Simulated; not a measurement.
The system is RbAu.

```
Au Rb
1.0
     4.09800    0.00000    0.00000
     0.00000    4.09800    0.00000
     0.00000    0.00000    4.09800
Au Rb
1 1
Direct
  0.00000 0.00000 0.00000
  0.50000 0.50000 0.50000
```

| Quantity | Value |
| --- | --- |
| Program | unnamed code |
| Task | relaxation of cell and atoms |
| Functional | BLYP |
| Potentials or basis | built-in PAW |
| Cutoff | 420 eV (not typed: the program's choice for these potentials) |
| k mesh | 7 × 7 × 7 |
| Occupations | fermi-dirac, width 0.05 eV |
| Spin | no spin polarisation |

At the start: volume 34.41 Å³/atom.

Question: How do energy, volume and symmetry change on relaxing?

Answer: It ends after 5 steps and the volume is 40.69 Å³/atom (+18.2 %); space group Pm-3m (No. 221, to 0.05 Å).

The path:
```tsv
step	energy change (eV)	largest force (eV/Å)	volume (Å³)
1	0.0000	0.0000	68.82
2	-0.0507	0.0000	73.20
3	-0.0789	0.0000	79.17
4	-0.0805	0.0000	81.37
5	-0.0811	0.0000	81.37
```

Final structure:
```yaml
crystal:
  lattice:
    - [4.33336, 0.00000, 0.00000]
    - [0.00000, 4.33336, 0.00000]
    - [0.00000, 0.00000, 4.33336]
  atoms:
    - { symbol: Au, position: [0.00000, 0.00000, 0.00000] }
    - { symbol: Rb, position: [0.50000, 0.50000, 0.50000] }
```

Caveat: the volume moved by over 15 %; the plane-wave basis is chosen anew once the cell has moved, so the energies of steps on either side of that aren't comparable; the PAW data sets come from PBE, with cores solved anew for the run's functional, which leaves a small shift of forces and pressure.

Timing: the BLYP cell relaxation behind this (2 atoms in its input) took 4 s on 2 threads of Arm Neoverse V2, with a peak memory of 0.33 GiB. Command: `dft run input.yaml --threads 2 --pin off --max-ram 5632MiB --backend cpu --events-out ev --progress --plain --runs-dir out`. The host was shared, so the time is rough. The program was a development build.
